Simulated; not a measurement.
Na2Au: a workflow

**What was measured.** “Na-Au intermetallic compounds formed under high pressure at room temperature”, 2011, arxiv:1107.1193 quotes, for a bulk crystal of Na2Au: lattice constant a 7.415 ± 0.005 Å; lattice constant c 5.522 ± 0.005 Å.

The results are compared with them further down.

The computed numbers are results of PBE, scalar-relativistic (no spin polarisation) in a plane-wave PAW code at 420 eV, 6×6×6 k-mesh, Gaussian smearing of 0.05 eV; PAW files: the program's generated set soft_2.

The chain of runs began from a cell as deposited in COD, expanded in volume.

The first cell:

```
Na Au
1.0
    -3.72082    3.72082    2.77017
     3.72082   -3.72082    2.77017
     3.72082    3.72082   -2.77017
Na Au
4 2
Direct
  0.15800 0.65800 0.81600
  0.65800 0.84200 0.50000
  0.84200 0.34200 0.18400
  0.34200 0.15800 0.50000
  0.75000 0.75000 0.00000
  0.25000 0.25000 0.00000
```

The runs in order:

```
run  level  k-mesh                    kind  V (Å³/atom)  P (GPa)  E − E(final) (meV/atom)  gap on the mesh (eV)
  1    PBE   6×6×6  cell and atoms relaxed        25.87      0.0                      0.0                 metal
```

The cell is relaxed to zero pressure at this level.

The final structure (symmetry read at 0.01 Å). Symmetry: I4/mcm, No. 140, tetragonal system. Conventional cell: a = 7.430 Å, b = 7.430 Å, c = 5.623 Å, α = 90.00°, β = 90.00°, γ = 90.00°. Around Na (site symmetry m2m) lie 4 Au at 3.09 Å and 2 Na at 3.25 Å. Around Au (site symmetry 422) lie 2 Au at 2.81 Å and 8 Na at 3.09 Å. (Neighbours are counted to 15 % beyond the shortest distance.)

```
atom  site  symmetry       x       y       z
  Na    8h      m.2m  0.1726  0.6726  0.0000
  Au    4a       422  0.0000  0.0000  0.2500
```

At the final geometry the gap, band path included, is zero (metallic). The equation of state gives B0 = 24 GPa and B0′ = 4.2. Against the elements' standard states, run alike and uncorrected, the formation energy is -0.29 eV/atom. The runs in the table took roughly 1.1 core-minutes.

**Against experiment.** Against the measured lattice constant a of Na2Au, 7.415 Å (quoted in “Na-Au intermetallic compounds formed under high pressure at room temperature”, 2011, arxiv:1107.1193), the calculated 7.430 Å is off by +0.2 %. A measured lattice constant c of Na2Au is 5.522 Å (quoted in “Na-Au intermetallic compounds formed under high pressure at room temperature”, 2011, arxiv:1107.1193); the calculated 5.623 Å misses it by +1.8 %. The calculation is for a static lattice, without zero-point motion or thermal expansion.

For elements this heavy, spin–orbit coupling would shift levels and gaps; it isn't included here.

Hardware for the timed run behind this: 4 threads of Arm Neoverse V2. The host was shared, and the program was a development build.
